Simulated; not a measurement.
## What a change of settings does to a run on Ag$_{2}$O

Structure from Materials Project entry mp-7711 (possibly hypothetical), not relaxed further.

First run: DFT, r2SCAN, all-electron PAW with datasets made for the crystal, scalar-relativistic.

Command: `dft run input.yaml --threads 1 --pin off --max-ram 4096MiB --backend cpu --events-out ev --progress --plain --runs-dir out` The run took about 42 s on 1 thread of a shared machine.

```yaml
crystal:
  lattice:
    - [3.2154680117, 0.0, 0.0]
    - [-1.6077340058, 2.7846769832, 0.0]
    - [0.0, 0.0, 4.988547]
  atoms:
    - { symbol: Ag, position: [0.6666666667, 0.3333333333, 0.287379] }
    - { symbol: Ag, position: [0.3333333333, 0.6666666667, 0.712621] }
    - { symbol: O, position: [0.0, 0.0, 0.0] }
kpoints:
  mp_grid: { grid: [13, 13, 7] }
  band_path:
    path:
      - [0.0, 0.0, 0.0]
      - [0.5, 0.0, 0.0]
      - [0.3333333333, 0.3333333333, 0.0]
      - [0.0, 0.0, 0.0]
      - [0.0, 0.0, 0.5]
      - [0.5, 0.0, 0.5]
      - [0.3333333333, 0.3333333333, 0.5]
      - [0.0, 0.0, 0.5]
      - [0.5, 0.0, 0.5]
    npoints: 8
scf:
  occupations: { method: fermi_dirac, width: 0.03 }
hamiltonian:
  xc: r2scan
  pseudopotentials: { kind: all_electron, datasets: crystal }
output:
  forces: true
  stress: true
  eigenvalues: true
  efg: { contact_densities: true }
```

Result: converged; pressure -5.14 GPa; largest force 0.073 eV/Å; no gap on the k mesh; 13 SCF iterations.

The input is then changed:

```diff
@@ -9,5 +9,5 @@
     - { symbol: O, position: [0.0, 0.0, 0.0] }
 kpoints:
-  mp_grid: { grid: [13, 13, 7] }
+  mp_grid: { grid: [6, 6, 4] }
   band_path:
     path:
@@ -24,4 +24,5 @@
 scf:
   occupations: { method: fermi_dirac, width: 0.03 }
+  convergence: { dr2_threshold: 1.0e-08 }
 hamiltonian:
   xc: r2scan
```

(1) What does the second run give?

## Answers

(1) It converged; energy at zero smearing -2.1 meV/atom from the first run; pressure -5.34 GPa; largest force 0.042 eV/Å; no gap on the k mesh; 14 SCF iterations.
